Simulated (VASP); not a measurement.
# ZrSiO4 (Zircon) (I4_1/amd) in VASP: a series of runs

One crystal, ZrSiO4 (Zircon), is run at these levels: PBEsol; tasks: phonons, dielectric tensor.

Everything below comes from runs of VASP 6.6.1. Logs are shortened: lines on timing, memory, paths and dates and some standing lists are left out, and cuts for length are marked.

### Step 1. The structure

It takes space group I4_1/amd (No. 141, tetragonal). The conventional cell has a = 6.615 Å, b = 6.615 Å, c = 5.985 Å, α = 90.00°, β = 90.00°, γ = 90.00°. Zr (site symmetry -4m2) has 8 O at 2.13 to 2.27 Å as nearest neighbours. Si (site symmetry -4m2) is surrounded by 4 O at 1.63 Å. O (site symmetry m) has 1 Si at 1.63 Å as nearest neighbours.

### Step 2. Phonons, PBEsol

Contents of POSCAR:

```
ZrSiO4
1.0
   -3.3076630809      3.3076630809      2.9923513824
    3.3076630809     -3.3076630809      2.9923513824
    3.3076630809      3.3076630809     -2.9923513824
  Zr              Si              O
     2     2     8
Direct
     0.7500000000000000    0.2500000000000000    0.5000000000000000
     0.0000000000000000    0.0000000000000000    0.0000000000000000
     0.2500000000000000    0.7500000000000000    0.5000000000000000
     0.5000000000000000    0.5000000000000000    0.0000000000000000
     0.1343814750860375    0.3189645005411421    0.8154169745448954
     0.0689645005411421    0.7535475259962396    0.6845830254551046
     0.5035475259962396    0.3189645005411421    0.1845830254551046
     0.0689645005411421    0.3843814750860375    0.3154169745448954
     0.6156185249139625    0.9310354994588579    0.6845830254551046
     0.6810354994588579    0.8656185249139625    0.1845830254551046
     0.2464524740037604    0.9310354994588579    0.3154169745448954
     0.6810354994588579    0.4964524740037604    0.8154169745448954
```

Contents of INCAR.step1:

```
PREC = Accurate ; ENCUT = 600
EDIFF = 1E-8 ; ISMEAR = 0
SIGMA = 0.03 ; LREAL = F
LASPH = T ; NELM = 80
ALGO = Normal ; ISIF = 3
LWAVE = F ; LCHARG = F
GGA = PS ; KPAR = 4
IBRION = 2 ; NSW = 40
EDIFFG = -0.002
```

Contents of INCAR.step2:

```
PREC = Accurate ; ENCUT = 600
EDIFF = 1E-8 ; ISMEAR = 0
SIGMA = 0.03 ; LREAL = F
LASPH = T ; NELM = 80
ALGO = Normal ; ISIF = 2
LWAVE = F ; LCHARG = F
GGA = PS ; KPAR = 4
IBRION = 6 ; NFREE = 2
POTIM = 0.015 ; NSW = 1
```

Contents of KPOINTS:

```
regular mesh
0
Gamma
  6 6 6
```

Potentials or basis: VASP PAW PBE potentials, release 64 (Zr_sv, Si, O).

Run with:

```console
> cat potpaw_PBE.64/Zr_sv/POTCAR potpaw_PBE.64/Si/POTCAR potpaw_PBE.64/O/POTCAR > POTCAR
> cp INCAR.step1 INCAR
> mpirun -np 4 vasp_std > vasp.out
> cp CONTCAR POSCAR
> cp INCAR.step2 INCAR
> mpirun -np 4 vasp_std > vasp.out
```

OUTCAR:

```text
PREC = Accurate
   ENCUT = 600
   EDIFF = 1E-8
   ISMEAR = 0
   LREAL = F
   LASPH = T
   NELM = 80
   ISIF = 2
   GGA = PS
   IBRION = 6
   NFREE = 2
   POTIM = 0.015
   NSW = 1

 ion  position               nearest neighbor table
   1  0.750  0.250  0.500-   5 2.13  10 2.13   7 2.13  12 2.13   6 2.27  11 2.27   9 2.27   8 2.27
                             3 2.99   3 2.99   2 3.63   2 3.63   2 3.63   2 3.63
   2  0.000  0.000  0.000-   8 2.13   9 2.13   6 2.13  11 2.13   7 2.27  12 2.27   5 2.27  10 2.27
                             4 2.99   4 2.99   1 3.63   1 3.63   1 3.63   1 3.63
   3  0.250  0.750  0.500-   6 1.63  11 1.63   9 1.63   8 1.63   1 2.99   1 2.99
   4  0.500  0.500  0.000-   7 1.63  12 1.63  10 1.63   5 1.63   2 2.99   2 2.99
   5  0.134  0.319  0.815-   4 1.63   1 2.13   2 2.27
   6  0.069  0.754  0.685-   3 1.63   2 2.13   1 2.27
   7  0.504  0.319  0.185-   4 1.63   1 2.13   2 2.27
   8  0.069  0.384  0.315-   3 1.63   2 2.13   1 2.27
   9  0.616  0.931  0.685-   3 1.63   2 2.13   1 2.27
  10  0.681  0.866  0.185-   4 1.63   1 2.13   2 2.27
  11  0.246  0.931  0.315-   3 1.63   2 2.13   1 2.27
  12  0.681  0.496  0.815-   4 1.63   1 2.13   2 2.27

  LATTYP: Found a body centered tetragonal cell.
 ALAT       =     6.6153589629
 C/A-ratio  =     0.9046690551

  Lattice vectors:

 A1 = (  -3.3076794815,   3.3076794815,   2.9923552712)
 A2 = (   3.3076794815,  -3.3076794815,   2.9923552712)
 A3 = (   3.3076794815,   3.3076794815,  -2.9923552712)

Analysis of symmetry for initial positions (statically):
=====================================================================
 Subroutine PRICEL returns:
 Original cell was already a primitive cell.

 Routine SETGRP: Setting up the symmetry group for a
 body centered tetragonal supercell.

 Subroutine GETGRP returns: Found 16 space group operations
 (whereof  8 operations were pure point group operations)
 out of a pool of 16 trial point group operations.

The static configuration has the point symmetry D_2d.
 The point group associated with its full space group is D_4h.

Analysis of symmetry for dynamics (positions and initial velocities):
=====================================================================
 Subroutine PRICEL returns:
 Original cell was already a primitive cell.

 Routine SETGRP: Setting up the symmetry group for a
 body centered tetragonal supercell.

 Subroutine GETGRP returns: Found 16 space group operations
 (whereof  8 operations were pure point group operations)
 out of a pool of 16 trial point group operations.

The dynamic configuration has the point symmetry D_2d.
 The point group associated with its full space group is D_4h.

 Subroutine INISYM returns: Found 16 space group operations
 (whereof  8 operations are pure point group operations),
 and found     1 'primitive' translations

----------------------------------------------------------------------------------------

                                     Primitive cell

  volume of cell :     130.9544

  direct lattice vectors                    reciprocal lattice vectors
    -3.307679481  3.307679481  2.992355271     0.000000000  0.151163377  0.167092459
     3.307679481 -3.307679481  2.992355271     0.151163377  0.000000000  0.167092459
     3.307679481  3.307679481 -2.992355271     0.151163377  0.151163377  0.000000000

  length of vectors
     5.552988130  5.552988130  5.552988130     0.225322561  0.225322561  0.213777298

  position of ions in fractional coordinates (direct lattice)
     0.750000000  0.250000000  0.500000000
     0.000000000  0.000000000  0.000000000
     0.250000000  0.750000000  0.500000000
     0.500000000  0.500000000  0.000000000
[... 112 lines left out ...]
   IALGO  =     38    algorithm
   IMIX   =      4    mixing-type and parameters
     AMIX     =   0.40;   BMIX     =  1.00
     AMIX_MAG =   1.60;   BMIX_MAG =  1.00
  volume/ion in A,a.u.               =      10.91        73.64
  Fermi-wavevector in a.u.,A,eV,Ry     =   1.389094  2.625006 26.253542  1.929581
  Thomas-Fermi vector in A             =   2.513157
   LORBIT       =      0    0 simple, 1 ext, 2 COOP (PROOUT), +10 PAW based schemes
   GGA     = PS    functional components
   LHFCALC =     F    Hartree Fock is set to
   AEXX    =    0.0000 exact exchange contribution
   IVDW    =     0    specifies the selected vdW correction
   LEPSILON=     F    determine dielectric tensor
   LRPA    =     F    only Hartree local field effects (RPA)
 finite differences with symmetry
 non-spin polarized calculation
 Gauss-broadening in eV      SIGMA  =   0.03
  energy-cutoff  :      600.00
  volume of cell :      130.95
 maximum number of plane-waves:      4400
 NGX is ok and might be reduce to    48
   NGX = 23   NGY = 23   NGZ = 23

--------------------------------------- Ionic step        1  -------------------------------------------

 number of electron      80.0000006 magnetization

 Free energy of the ion-electron system (eV)
  ---------------------------------------------------
  ext. energy  EPLUGINS =         0.00000000
  ---------------------------------------------------
  free energy    TOTEN  =      -109.93876274 eV

  energy without entropy =     -109.93876274  energy(sigma->0) =     -109.93876274

------------------------ aborting loop because EDIFF is reached ----------------------------------------

  FORCE on cell =-STRESS in cart. coord.  units (eV):
  Direction    XX          YY          ZZ          XY          YZ          ZX
  --------------------------------------------------------------------------------------
  -------------------------------------------------------------------------------------
  Total       -0.0008462     -0.0008462     -0.0037055      0.0000000      0.0000000      0.0000000
  in kB       -0.0103533     -0.0103533     -0.0453348      0.0000000      0.0000000      0.0000000
  external PRESSURE =      -0.0220138 kB  Pullay stress =       0.0000000 kB
[... 119 lines left out ...]
  FREE ENERGIE OF THE ION-ELECTRON SYSTEM (eV)
  ---------------------------------------------------
  free  energy   TOTEN  =      -109.9365170610 eV

  energy  without entropy=     -109.9365170610  energy(sigma->0) =     -109.93651706

[... ionic steps 4 to 12 ...]

--------------------------------------- Ionic step       13  -------------------------------------------

 number of electron      80.0000005 magnetization

------------------------ aborting loop because EDIFF is reached ----------------------------------------
[... 87 lines left out ...]
--------------------------------------- Ionic step       15  -------------------------------------------

 number of electron      80.0000006 magnetization

 Free energy of the ion-electron system (eV)
  ---------------------------------------------------
  ext. energy  EPLUGINS =         0.00000000
  ---------------------------------------------------
  free energy    TOTEN  =      -109.93656281 eV

  energy without entropy =     -109.93656281  energy(sigma->0) =     -109.93656281

 E-fermi :   4.7662     XC(G=0): -11.2816

 val. band max:        4.6243523057   @ k =   0.0000   0.0000   0.0000
 cond. band min:       9.3419760624   @ k =   0.3333   0.1667   0.1667
 fundamental gap:      4.7176237567
 Fermi energy:         4.7662243409

 k-point     1 :       0.0000    0.0000    0.0000
  band No.  band energies     occupation
      1     -42.7611      2.00000
      2     -42.7306      2.00000
      3     -21.1105      2.00000
      4     -21.1090      2.00000
      5     -20.9824      2.00000
      6     -20.9356      2.00000
[... 1213 lines left out ...]
     47      11.8256      0.00000
     48      11.9361      0.00000

 [... further k-points ...]

------------------------ aborting loop because EDIFF is reached ----------------------------------------

  FORCE on cell =-STRESS in cart. coord.  units (eV):
  Direction    XX          YY          ZZ          XY          YZ          ZX
  --------------------------------------------------------------------------------------
  -------------------------------------------------------------------------------------
  Total        0.0690174     -0.1201689     -0.0890999      0.0000000     -0.1736539      0.0000000
  in kB        0.8444019     -1.4702213     -1.0901032      0.0000000     -2.1245903      0.0000000
  external PRESSURE =      -0.5719742 kB  Pullay stress =       0.0000000 kB
[... 27 lines left out ...]
  FREE ENERGIE OF THE ION-ELECTRON SYSTEM (eV)
  ---------------------------------------------------
  free  energy   TOTEN  =      -109.9365628123 eV

  energy  without entropy=     -109.9365628123  energy(sigma->0) =     -109.93656281

 INTERNAL STRAIN TENSORS FROM DISPLACED ATOMS
 ============================================

 INTERNAL STRAIN TENSOR FOR ION    1 for displacements in x,y,z  (eV/Angst):
          X           Y           Z          XY          YZ          ZX
  --------------------------------------------------------------------------------
  x     0.00000     0.00000     0.00000     0.00000     0.00000    -2.15060
  y     0.00000     0.00000     0.00000     0.00000     2.15060     0.00000
  z     0.19101    -0.19101     0.00000     0.00000     0.00000     0.00000
[... 8 lines left out ...]
 INTERNAL STRAIN TENSOR FOR ION   12 for displacements in x,y,z  (eV/Angst):
          X           Y           Z          XY          YZ          ZX
  --------------------------------------------------------------------------------
  x    17.40678    -1.23033     7.18693     0.00000     0.00000   -12.15072
  y     0.00000     0.00000     0.00000     0.74946    -1.42868     0.00000
  z    -8.62489     4.60549    -6.03757     0.00000     0.00000    11.81356

 Eigenvectors and eigenvalues of the dynamical matrix
   1 f  =   29.985704 THz   188.405734 2PiTHz 1000.215420 cm-1   124.010851 meV
   2 f  =   28.968814 THz   182.016429 2PiTHz  966.295635 cm-1   119.805336 meV
   3 f  =   28.441805 THz   178.705133 2PiTHz  948.716505 cm-1   117.625802 meV
   4 f  =   27.616012 THz   173.516518 2PiTHz  921.170990 cm-1   114.210595 meV
   5 f  =   27.259389 THz   171.275794 2PiTHz  909.275349 cm-1   112.735725 meV
   6 f  =   27.259389 THz   171.275794 2PiTHz  909.275349 cm-1   112.735725 meV
[... 25 lines left out ...]
  32 f  =    5.727143 THz    35.984698 2PiTHz  191.036911 cm-1    23.685548 meV
  33 f  =    3.842206 THz    24.141293 2PiTHz  128.162198 cm-1    15.890080 meV
  34 f/i=    0.002264 THz     0.014224 2PiTHz    0.075512 cm-1     0.009362 meV
  35 f/i=    0.002651 THz     0.016655 2PiTHz    0.088418 cm-1     0.010962 meV
  36 f/i=    0.002651 THz     0.016655 2PiTHz    0.088418 cm-1     0.010962 meV

 ELASTIC MODULI CONTR FROM IONIC RELAXATION (kBar)
 Direction    XX          YY          ZZ          XY          YZ          ZX
 --------------------------------------------------------------------------------
 XX        -850.7372    432.9754   -117.2561     -0.0000      0.0000     -0.0000
 YY         432.9754   -850.7372   -117.2561     -0.0000     -0.0000      0.0000
 ZZ        -117.2561   -117.2561   -164.8069     -0.0000     -0.0000      0.0000
 XY          -0.0000     -0.0000     -0.0000    -14.9900      0.0000     -0.0000
 YZ           0.0000     -0.0000     -0.0000      0.0000   -535.8307     -0.0000
 ZX          -0.0000      0.0000      0.0000     -0.0000     -0.0000   -535.8307
 --------------------------------------------------------------------------------
```

Run time: 18 min. Hardware: 4 MPI ranks of Intel Xeon 6975P-C (Granite Rapids), shared host; peak memory 1.2 GiB.

What came out:

```
Highest phonon frequency at Γ, LO-TO splitting left out : 1000 cm⁻¹
```

Phonon frequencies in cm⁻¹ (negative: imaginary):
| q point | frequencies |
| --- | --- |
| (0.000, 0.000, 0.000) | 0 0 0 128 191 191 213 217 217 237 250 271 271 328 349 349 364 364 380 385 410 410 419 520 520 547 579 609 856 856 909 909 921 949 966 1000 |

Caveat: the PAW data sets were made with another functional, which shifts forces and pressure a little.

(Continued in part 2 of 2.)
